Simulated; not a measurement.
BAsO₄, one cell by several methods

```
B As O
1.0
    -2.22900    2.22900    3.39800
     2.22900   -2.22900    3.39800
     2.22900    2.22900   -3.39800
B As O
1 1 4
Direct
  0.75000 0.25000 0.50000
  0.00000 0.00000 0.00000
  0.40000 0.30000 0.42000
  0.70000 0.12000 0.10000
  0.88000 0.98000 0.58000
  0.02000 0.60000 0.90000
```

Atoms are numbered in the order listed.

The cell comes from COD entry 1010300, which wasn't checked; take it as a given geometry. It is an old determination, and later ones may differ.

Methods: DFT, PBE, PAW with the program's default frozen-core files, scalar-relativistic; DFT, PBE, all-electron PAW with datasets made for the crystal, scalar-relativistic; DFT, PBE, all-electron LAPW, scalar-relativistic.

For PAW: a Γ-centred 7×7×8 k mesh, Fermi–Dirac smearing of 0.02 eV, cutoff 420 eV, no spin polarisation; this mesh doesn't keep the crystal's whole symmetry, which leaves small spurious terms. The crystal-made all-electron datasets (AE datasets) take a cutoff of 660 eV at this cell. LAPW targets a basis error of 1 meV/atom. The runs share mesh, smearing and spin set-up. Plane-wave (PAW) pressures include the program's estimate of the Pulay term.

Stress and pressure are positive in compression.

Levels count from the top of the valence band.

```csv
quantity,PAW,AE datasets,LAPW
pressure (GPa),10.04,9.95,9.95
stress xx (GPa),9.65,9.55,9.55
stress zz (GPa),10.83,10.74,10.74
"force on O3, y (eV/Å)",1.760,1.748,1.747
band gap (eV),5.222,5.222,5.222
highest filled level at S0 (eV),-0.166,-0.165,-0.165
lowest empty level at S0 (eV),6.956,6.946,6.946
highest filled level at N (eV),0.000,0.000,0.000
lowest empty level at N (eV),6.473,6.466,6.466
highest filled level at P (eV),-0.164,-0.164,-0.164
lowest empty level at P (eV),6.561,6.552,6.552
```

PAW's pressure differs from the LAPW value by +0.09 GPa.

Time and hardware: 3 timed runs behind this (inputs of 6 atoms) took 54 s to 7.6 min of wall time each, on 2 threads (processor not recorded). The program was a development build.
